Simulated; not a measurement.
Bulk crystal (Hf$_{3}$N$_{2}$) after relaxation:

```cif
data_structure
_symmetry_space_group_name_H-M 'R-3m:H'
_symmetry_Int_Tables_number 166
_cell_length_a 3.2255
_cell_length_b 3.2255
_cell_length_c 23.3869
_cell_angle_alpha 90.000
_cell_angle_beta 90.000
_cell_angle_gamma 120.000
_cell_volume 210.72
loop_
_atom_site_label
_atom_site_type_symbol
_atom_site_symmetry_multiplicity
_atom_site_Wyckoff_symbol
_atom_site_fract_x
_atom_site_fract_y
_atom_site_fract_z
_atom_site_occupancy
Hf1 Hf 6 c 0.00000 0.00000 0.77929 1
Hf2 Hf 3 a 0.00000 0.00000 0.00000 1
N1 N 6 c 0.66667 0.33333 0.94483 1
```

Miller indices refer to the conventional cell of R-3m (No. 166), a = 3.226 Å, b = 3.226 Å, c = 23.387 Å, α = 90.00°, β = 90.00°, γ = 120.00°.

Consider the (101) slab of 20 planes, 10.5 Å thick with 15 Å of vacuum as cut; outer planes N (top) and N (bottom), atoms at the bulk's places.

The calculation used DFT PBE, scalar-relativistic, plane waves, PAW. Cutoff 420 eV; k points 11×5×1 on the computed 20-atom cell (Γ-centred); Gaussian smearing, width 0.10 eV; no spin polarisation. The cell repeats along c with a dipole correction in the vacuum.

**Question.** Predict the surface energy (mean of both faces).

**Answer.** 3.34 J/m².

**Question.** Predict the work function.

**Answer.** 4.35 eV.

Spin-orbit coupling is left out, which matters for the bands of heavy elements.

Wall times, where recorded: PBE cell relaxation (5 atoms), 2.3 min on 2 threads of AMD EPYC 7R43 (Zen 3); PBE single point (2 runs, 5 to 20 atoms), 76 s to 10 min each on 2 threads of Intel Xeon at 2.5 GHz (Skylake/Cascade Lake). The times give a sense of scale, and aren't a controlled comparison. The hosts were shared, so the times are rough. The program was a development build.
